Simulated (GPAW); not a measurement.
# TiPd3 (Pm-3m) in GPAW: notebook

Runs on TiPd3. Level: PBEsol. Tasks: single point.

Program: GPAW 26.7.0. These are calculated values, not measurements. Logs are shortened: lines on timing, memory, paths and dates and some standing lists are left out, and cuts for length are marked. The log counts tension as positive stress, the text compression.

## (1) The structure

It takes space group Pm-3m (No. 221, cubic). The conventional cell has a = 3.820 Å, b = 3.820 Å, c = 3.820 Å, α = 90.00°, β = 90.00°, γ = 90.00°. Pd (site symmetry 4/mmm) is surrounded by 8 Pd at 2.70 Å and 4 Ti at 2.70 Å. Ti (site symmetry m-3m) has 12 Pd at 2.70 Å as nearest neighbours.

## (2) Single point, PBEsol, 12.84 Å³/atom

run.py

```python
from ase import Atoms
from ase.dft.bandgap import bandgap
from ase.io import write
from ase.units import GPa
from gpaw import GPAW, PW, setup_paths

setup_paths.insert(0, '.')

atoms = Atoms(['Pd', 'Pd', 'Pd', 'Ti'],
              cell=[[3.6672, 0.0, 0.0],
                    [0.0, 3.6672, 0.0],
                    [0.0, 0.0, 3.82]],
              scaled_positions=[[0.5, 0.5, 0.0],
                                [0.5, 0.0, 0.5],
                                [0.0, 0.5, 0.5],
                                [0.0, 0.0, 0.0]],
              pbc=True)

calc = GPAW(mode=PW(600),
            xc='PBEsol',
            kpts={'size': (7, 7, 7), 'gamma': True},
            occupations={'name': 'fermi-dirac', 'width': 0.05},
            nbands=52,
            convergence={'density': 1e-05, 'energy': 1e-05},
            maxiter=150,
            txt='gpaw.txt')
atoms.calc = calc
energy = atoms.get_potential_energy()
forces = atoms.get_forces()
stress = atoms.get_stress()
calc.write('gs.gpw')
write('result.traj', atoms)
print(f'Energy: {energy:.6f} eV')
print('Forces (eV/A):')
print(forces.round(4))
print('Stress (GPa):', (stress / GPa).round(3))
print('Fermi level:', round(calc.get_fermi_level(), 4), 'eV')
print(f'Gap: {bandgap(calc)[0]:.4f} eV, direct: {bandgap(calc, direct=True)[0]:.4f} eV')
```

Potentials or basis: PAW data sets generated in the run's folder for this functional, pw.

Command:

```sh
gpaw-setup -f PBEsol Pd Ti
OMP_NUM_THREADS=1 python run.py
```

gpaw.txt:

```text
__  _  _
 | _ |_)|_||  |
 |__||  | ||/\| - 26.7.0

Input parameters:
  mode=PW(ecut=600.0),
  convergence={'density': 1e-05, 'energy': 1e-05},
  kpts=MonkhorstPack(size=(7, 7, 7), gamma=True),
  maxiter=150,
  nbands=52,
  occupations=Occupations(name='fermi-dirac', width=0.05),
  xc=XC(name='PBEsol')

Diagonalizing LCAO Hamiltonian
Converting LCAO to pw mode
   .--------.
  /|        |
 * |        |
 | |        |
 |Pd        |
 | .-Pd-----.
 |/   Pd   /
 Ti-------*

Atoms  # Å, Bohr magnetons
|   | symbol |        x |        y |        z |    initial magnetic moments |
|---|--------|----------|----------|----------|-----------------------------|
| 0 |     Pd | 1.833600 | 1.833600 | 0.000000 | ( 0.0000,  0.0000,  0.0000) |
| 1 |     Pd | 1.833600 | 0.000000 | 1.910000 | ( 0.0000,  0.0000,  0.0000) |
| 2 |     Pd | 0.000000 | 1.833600 | 1.910000 | ( 0.0000,  0.0000,  0.0000) |
| 3 |     Ti | 0.000000 | 0.000000 | 0.000000 | ( 0.0000,  0.0000,  0.0000) |

Unit cell  # Å
| periodic |        x |        y |        z |  lengths |    angles |
|----------|----------|----------|----------|----------|-----------|
|      yes | 3.667200 | 0.000000 | 0.000000 | 3.667200 | 90.000000 |
|      yes | 0.000000 | 3.667200 | 0.000000 | 3.667200 | 90.000000 |
|      yes | 0.000000 | 0.000000 | 3.820000 | 3.820000 | 90.000000 |

Number of symmetries: 16
Symmetry operations  # r_c * U_cc + t_c -> r_c
|    | kind |            matrix            |
|----|------|------------------------------|
|  0 |  E   |  1, 0, 0,  0, 1, 0,  0, 0, 1 |
|  1 |  σ   |  1, 0, 0,  0, 1, 0,  0, 0,-1 |
|  2 |  σ   |  1, 0, 0,  0,-1, 0,  0, 0, 1 |
|  3 |  C2  |  1, 0, 0,  0,-1, 0,  0, 0,-1 |
|  4 |  σ   |  0, 1, 0,  1, 0, 0,  0, 0, 1 |
|  5 |  C2  |  0, 1, 0,  1, 0, 0,  0, 0,-1 |
|  6 |  C4  |  0, 1, 0, -1, 0, 0,  0, 0, 1 |
|  7 |  S4  |  0, 1, 0, -1, 0, 0,  0, 0,-1 |
|  8 |  C4  |  0,-1, 0,  1, 0, 0,  0, 0, 1 |
|  9 |  S4  |  0,-1, 0,  1, 0, 0,  0, 0,-1 |
| 10 |  σ   |  0,-1, 0, -1, 0, 0,  0, 0, 1 |
| 11 |  C2  |  0,-1, 0, -1, 0, 0,  0, 0,-1 |
| 12 |  σ   | -1, 0, 0,  0, 1, 0,  0, 0, 1 |
| 13 |  C2  | -1, 0, 0,  0, 1, 0,  0, 0,-1 |
| 14 |  C2  | -1, 0, 0,  0,-1, 0,  0, 0, 1 |
| 15 |  i   | -1, 0, 0,  0,-1, 0,  0, 0,-1 |

BZ-sampling:
  Number of BZ points: 343
  Number of IBZ points: 40

  Monkhorst-Pack size: [7, 7, 7]
  Monkhorst-Pack shift: [0, 0, 0]

K-points  # in reciprocal-cell coordinates
|     |                                coordinates |     weight |
|-----|--------------------------------------------|------------|
|   0 | (  0.00000000,   0.00000000,   0.00000000) | 0.00291545 |
|   1 | (  0.00000000,   0.00000000,   0.14285714) | 0.00583090 |
|   2 | (  0.00000000,   0.00000000,   0.28571429) | 0.00583090 |
|   3 | (  0.00000000,   0.00000000,   0.42857143) | 0.00583090 |
|   4 | (  0.14285714,   0.00000000,   0.00000000) | 0.01166181 |
|   5 | (  0.14285714,   0.00000000,   0.14285714) | 0.02332362 |
|   6 | (  0.14285714,   0.00000000,   0.28571429) | 0.02332362 |
|   7 | (  0.14285714,   0.00000000,   0.42857143) | 0.02332362 |
|   8 | (  0.14285714,   0.14285714,   0.00000000) | 0.01166181 |
|   9 | (  0.14285714,   0.14285714,   0.14285714) | 0.02332362 |
| ... |                                            |            |
|  39 | (  0.42857143,   0.42857143,   0.42857143) | 0.02332362 |

Plane wave coefficients: 1731
Cutoff: 600.0 eV

Spin-components: 1 (collinear spins)
Bands:           52
Projectors:      24
Spin-degeneracy: 2
Datatype:        complex128

Parallelization:
  kpt:    1
  domain: 1
  band:   1

Density:
  Valence electrons: 60.0
  Components: 1
  Grid points: [21 21 24]
  Charge: 0.0  # |e|

Potential:
  Grid points: [21 21 24]

species:
  Pd:
    name:    Palladium
    Z:       46.0
    valence: 16
    core:    30
    charge:  0.0  # [|e|]
    compensation charges:
      type: gauss
      rc: 0.38  # [Å]
      lmax: 2
    cutoffs:
      filter: 2.38  # [Å]
      core: 2.28  # [Å]
    projectors
    | kind |    occ | energy [eV] | rcut [Å] |
    |------|--------|-------------|----------|
    |   5s |  0.000 |      -3.290 |    1.228 |
    |   4p |  6.000 |     -51.151 |    1.360 |
    |   5p |  0.000 |      -0.235 |    1.360 |
    |   4d | 10.000 |      -4.049 |    1.228 |
    |    s |        |      23.922 |    1.228 |
    |    d |        |      23.162 |    1.228 |

    Using partial waves for Pd as LCAO basis

  Ti:
    name:    Titanium
    Z:       22.0
    valence: 12
    core:    10
    charge:  0.0  # [|e|]
    compensation charges:
      type: gauss
      rc: 0.38  # [Å]
      lmax: 2
    cutoffs:
      filter: 2.23  # [Å]
      core: 1.02  # [Å]
    projectors
    | kind |    occ | energy [eV] | rcut [Å] |
    |------|--------|-------------|----------|
    |   3s |  2.000 |     -62.441 |    1.270 |
    |   4s |  2.000 |      -4.477 |    1.270 |
    |   3p |  6.000 |     -38.776 |    1.058 |
    |   4p |  0.000 |      -1.449 |    1.058 |
    |   3d |  2.000 |      -4.275 |    1.058 |
    |    d |        |      22.937 |    1.058 |

    Using partial waves for Ti as LCAO basis

Reference energy: -434679.548205  # eV

eigensolver:
  PPCG
  Converge bands: occupied
  niter=2

density mixing:
  MSR1-Mixer
  Pratt-step length: 0.05
  Maximum mixing coefficient: 0.75
  Old densities: 10
  SVD Regularization: 0.005
  Good broyden scale: 1.0
  Trust region scale: 1.0
  Backstep threshold: 4.0
  History deletion threshold: 6.0
  Fourier metric: weight=20.0, sigma=0.015

occupation numbers:
  Fermi-Dirac:
    width: 0.0500  # eV

poisson solver:
  ecut: 4800.0  # eV

xc functional:
  name: PBEsol with 2 nearest neighbor stencil

convergence criteria:
- Maximum integral of absolute [dens]ity change: 1e-05 electrons / valence electron
- Maximum [total energy] change in last 3 cyles: 1e-05 eV / valence electron
- Maximum integral of absolute [eigenst]ate change: 4e-08 eV^2 / valence electron
maximum number of iterations: 150

SCF iterations
|iter     | |      energy | eigst |  dens |
|---------|-|-------------|-------|-------|
|iter:   1| |  -34.004310 | +0.47 |       |
|iter:   2| |  -26.498902 | -1.09 | -0.70 |
|iter:   3| |  -24.901613 | -1.95 | -1.01 |
|iter:   4| |  -23.411466 | -1.57 | -1.15 |
|iter:   5| |  -23.094779 | -1.97 | -1.50 |
|iter:   6| |  -23.031116 | -3.03 | -1.97 |
|iter:   7| |  -23.005446 | -2.77 | -2.19 |
|iter:   8| |  -22.997763 | -3.96 | -2.45 |
|iter:   9| |  -22.995682 | -4.63 | -2.76 |
|iter:  10| |  -22.994809 | -4.79 | -2.99 |
|iter:  11| |  -22.994799 | -5.69 | -3.69 |
|iter:  12| |  -22.994804c| -6.33 | -4.17 |
|iter:  13| |  -22.994804c| -7.37 | -4.97 |
|iter:  14| |  -22.994804c| -7.58c| -5.43c|

Converged in 14 steps
Energy contributions relative to reference atoms: (reference = -434679.548205)

Energy contributions:
  Kinetic:          30.146699
  Coulomb:         -38.514458
  Zero:             -0.274436
  External:          0.000000
  Xc:              -14.347494
  Entropy:          -0.010230
  Spinorbit:         0.000000
  ----------------------------
  Free energy:     -22.999919
  Extrapolated:    -22.994804

dipole moment: (-22.763647, -22.763647, -23.717231)  # |e|*Ang

Fermi level: 12.933
Eigenvalues  # (at kpt = [0.000, 0.000, 0.000])
| band index |      eig [eV] | occ [0-2] |
|------------|---------------|-----------|
|          0 |       -44.856 |     2.000 |
|        ... |               |           |
|         21 |         9.112 |     2.000 |
|         22 |         9.112 |     2.000 |
|         23 |        10.572 |     2.000 |
|         24 |        11.071 |     2.000 |
|         25 |        11.730 |     2.000 |
|         26 |        12.201 |     2.000 |
|         27 |        12.201 |     2.000 |
|         28 |        12.595 |     1.998 |
|         29 |        14.259 |     0.000 |
|         30 |        14.356 |     0.000 |
|         31 |        14.865 |     0.000 |
|         32 |        15.019 |     0.000 |
|         33 |        15.019 |     0.000 |
|         34 |        15.242 |     0.000 |
|         35 |        15.783 |     0.000 |
|         36 |        15.783 |     0.000 |
|        ... |               |           |
|         51 |        35.673 |     0.000 |

No gap
No difference between direct/indirect transitions

Forces  # eV/Ang
|        x |        y |       z |
|----------|----------|---------|
| -0.00000 | -0.00000 | 0.00000 |  # Pd   0
|  0.00000 |  0.00000 | 0.00000 |  # Pd   1
|  0.00000 |  0.00000 | 0.00000 |  # Pd   2
|  0.00000 |  0.00000 | 0.00000 |  # Ti   3

Stress tensor  # eV/Ang^3
|         x |         y |         z |
|-----------|-----------|-----------|
| -0.232276 |  0.000000 |  0.000000 |
|  0.000000 | -0.232276 |  0.000000 |
|  0.000000 |  0.000000 | -0.173180 |

# Writing to gs.gpw (mode='')
```

It took 2 min on 1 thread of Arm Neoverse V1, shared host; peak memory 0.23 GiB.

Results:

```yaml
Free_energy: -22.9999 eV
Pressure: 34.1 GPa
Band_gap_on_the_k_mesh: none (metal or under the smearing width)
```

Caveat: the density grid can change from cell to cell, which puts small steps into energies and stress.

## (3) Single point, PBEsol, 13.38 Å³/atom

Edit run.py of step 2 so:

```diff
@@ -9,4 +9,4 @@
 atoms = Atoms(['Pd', 'Pd', 'Pd', 'Ti'],
-              cell=[[3.6672, 0.0, 0.0],
-                    [0.0, 3.6672, 0.0],
+              cell=[[3.7436, 0.0, 0.0],
+                    [0.0, 3.7436, 0.0],
                     [0.0, 0.0, 3.82]],
```

Potentials or basis: PAW data sets generated in the run's folder for this functional, pw.

Command:

```sh
gpaw-setup -f PBEsol Pd Ti
OMP_NUM_THREADS=1 python run.py
```

Run time: 2.2 min. Hardware: 1 thread of Arm Neoverse V1, shared host; peak memory 0.24 GiB.

Results (log left out):

| Property | Result |
| --- | --- |
| Free energy | -23.3953 eV |
| Pressure | 20.1 GPa |
| Band gap on the k mesh | none (metal or under the smearing width) |

Caveat: the density grid can change from cell to cell, which puts small steps into energies and stress.
